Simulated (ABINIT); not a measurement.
Li2S:

```
CELL_PARAMETERS angstrom
0.00000 2.84450 2.84450
2.84450 0.00000 2.84450
2.84450 2.84450 0.00000
ATOMIC_POSITIONS crystal
S 0.00000 0.00000 0.00000
Li 0.75000 0.75000 0.75000
Li 0.25000 0.25000 0.25000
```

Base run:

| Item | Value |
| --- | --- |
| Program | ABINIT 10.8.3 (patched build) |
| Functional | LDA |
| Potentials or basis | JTH PAW LDA v2.0 |
| Cutoff | 544 eV |
| k mesh | 6 × 6 × 6 |
| Occupations | fermi-dirac, width 0.05 eV |
| Spin | no spin polarisation |

Its results: band gap on the k mesh 3.16 eV, indirect (least direct gap 4.06 eV); pressure -2.9 GPa.

Q: After a change of settings the same cell gave: band gap on the k mesh 3.45 eV, indirect (least direct gap 4.06 eV); pressure -2.9 GPa. Which change was it?
A. k mesh from 6 × 6 × 6 to 8 × 8 × 8
B. potentials or basis from JTH PAW LDA v2.0 to PseudoDojo NC SR LDA v0.4.1 standard; cutoff from 544 eV to 1007 eV; k mesh from 6 × 6 × 6 to 8 × 8 × 8
C. k mesh from 6 × 6 × 6 to 5 × 5 × 5

A: C.

Caveats: an odd mesh through Γ misses points on the zone boundary, where band edges often lie (some runs).

Wall times with 3 atoms in the input: LDA single point (2 runs), 4.4 to 6 s each on one thread of Arm Neoverse V1; LDA band structure (2 runs), 45 to 79 s each on one thread of Arm Neoverse V2. Launch command: `abinit run.abi > log 2>&1`. This isn't a like-for-like benchmark. The hosts were shared with other jobs.
